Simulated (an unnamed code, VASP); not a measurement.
**MoSe2 in VASP and in the unnamed code**

INCAR

```
SYSTEM = MoSe2
AGGAC = 1.0
AGGAX = 1.0
ALDAC = 0.0
ALDAX = 1.0
ALGO = Fast
EDIFF = 1E-6
ENCUT = 520
GGA = B5
ISIF = 2
ISMEAR = -1
LASPH = .True.
LCHARG = .False.
LMAXMIX = 4
LREAL = .False.
LWAVE = .False.
NELM = 60
PREC = Accurate
SIGMA = 0.05
```

Contents of KPOINTS:

```
k-points
0
Gamma
  9 9 2
  0 0 0
```

File POSCAR:

```
MoSe2
1.0
    3.2880000000      0.0000000000      0.0000000000
   -1.6440000000      2.8474915276      0.0000000000
    0.0000000000      0.0000000000     12.9000000000
Mo Se
2 4
Direct
    0.6666666667      0.3333333333      0.7500000000
    0.3333333333      0.6666666667      0.2500000000
    0.6666666667      0.3333333333      0.3750000000
    0.3333333333      0.6666666667      0.8750000000
    0.6666666667      0.3333333333      0.1250000000
    0.3333333333      0.6666666667      0.6250000000
```

Contents of KPOINTS_OPT:

```
path GMKGALHA,LM,KH
10
line-mode
reciprocal
 0.0000000000  0.0000000000  0.0000000000  G
 0.5000000000  0.0000000000  0.0000000000  M

 0.5000000000  0.0000000000  0.0000000000  M
 0.3333333333  0.3333333333  0.0000000000  K

 0.3333333333  0.3333333333  0.0000000000  K
 0.0000000000  0.0000000000  0.0000000000  G

 0.0000000000  0.0000000000  0.0000000000  G
 0.0000000000  0.0000000000  0.5000000000  A

 0.0000000000  0.0000000000  0.5000000000  A
 0.5000000000  0.0000000000  0.5000000000  L

 0.5000000000  0.0000000000  0.5000000000  L
 0.3333333333  0.3333333333  0.5000000000  H

 0.3333333333  0.3333333333  0.5000000000  H
 0.0000000000  0.0000000000  0.5000000000  A

 0.5000000000  0.0000000000  0.5000000000  L
 0.5000000000  0.0000000000  0.0000000000  M

 0.3333333333  0.3333333333  0.0000000000  K
 0.3333333333  0.3333333333  0.5000000000  H
```

The input input.yaml:

```yaml
crystal:
  lattice:
    - [3.288, 0.0, 0.0]
    - [-1.644, 2.8474915276, 0.0]
    - [0.0, 0.0, 12.9]
  atoms:
    - { symbol: Mo, position: [0.6666666667, 0.3333333333, 0.75] }
    - { symbol: Mo, position: [0.3333333333, 0.6666666667, 0.25] }
    - { symbol: Se, position: [0.6666666667, 0.3333333333, 0.375] }
    - { symbol: Se, position: [0.3333333333, 0.6666666667, 0.875] }
    - { symbol: Se, position: [0.6666666667, 0.3333333333, 0.125] }
    - { symbol: Se, position: [0.3333333333, 0.6666666667, 0.625] }
hamiltonian:
  xc: blyp
  pseudopotentials: { kind: paw }
kpoints:
  mp_grid: { grid: [9, 9, 2] }
  band_path:
    path:
      - [[0.0, 0.0, 0.0], [0.5, 0.0, 0.0], [0.3333333333, 0.3333333333, 0.0], [0.0, 0.0, 0.0], [0.0, 0.0, 0.5], [0.5, 0.0, 0.5], [0.3333333333, 0.3333333333, 0.5], [0.0, 0.0, 0.5]]
      - [[0.5, 0.0, 0.5], [0.5, 0.0, 0.0]]
      - [[0.3333333333, 0.3333333333, 0.0], [0.3333333333, 0.3333333333, 0.5]]
    npoints: 14
scf:
  occupations: { method: fermi_dirac, width: 0.05 }
  n_extra_bands: 15
output:
  forces: true
  stress: true
  eigenvalues: true
  fatbands: false
```

Alike in both runs: task band structure; functional BLYP; k mesh 9 × 9 × 2; occupations fermi-dirac, width 0.05 eV; no spin polarisation.

|  | VASP | unnamed code |
| --- | --- | --- |
| version | VASP 6.6.1 | unnamed code |
| potentials or method | VASP PAW PBE potentials, release 64 (Mo_sv, Se) | unnamed-code PAW |
| plane-wave cutoff (eV) | 520 | 420 |
| valence electrons in the cell | 52 | 92 |

```csv
,VASP,unnamed code,unnamed code less VASP
gap on the k mesh at the Fermi level (eV),0.87,0.88,+0.012
least direct gap on the mesh (eV),1.38,1.38,-0.003
gap along the band path (eV),0.86,0.88,+0.013
pressure (GPa),15.6,14.9,-0.65
largest component of the traceless stress (GPa),2.38,2.26,-0.111
rms of the force components (eV/Å),0.743,0.703,-0.0404
```

Atom by atom the forces differ by 0.040 eV/Å (rms over components). The functional is the same, so the differences come from potentials, cutoffs and numerics. The two sets of potentials don't hold the same shells in valence.

Caveats: the cell's inner coordinates are idealised or old, which leaves forces on the atoms; this functional lacks dispersion, which binds the layers, so the pressure and a relaxed spacing across them are unreliable; so large a pressure means that the cell lies far from this level's equilibrium, or that cutoff or potentials fall short (VASP); the potentials were made for another functional, which shifts forces and pressure (VASP); the PAW data sets come from PBE, with cores solved anew for the run's functional, which leaves a small shift of forces and pressure (unnamed code). Expect the measured gap to be larger: semilocal functionals such as BLYP lack the derivative discontinuity.

How long it took:

|  | VASP | unnamed code |
| --- | --- | --- |
| wall time | not given | 28 s |
| run on | 1 core | 2 threads |
| processor | Intel Xeon 6975P-C (Granite Rapids) | Intel Xeon at 2.5 GHz (Skylake/Cascade Lake) |
| launch command | `mpirun -np 1 vasp_std > vasp.out` | `dft run input.yaml --threads 2 --pin off --max-ram 5632MiB --backend cpu --events-out ev --progress --plain --runs-dir out` |

Each run was timed once on a shared host, so it is rough. A time includes anything else that the run computed. The unnamed code was a development build.
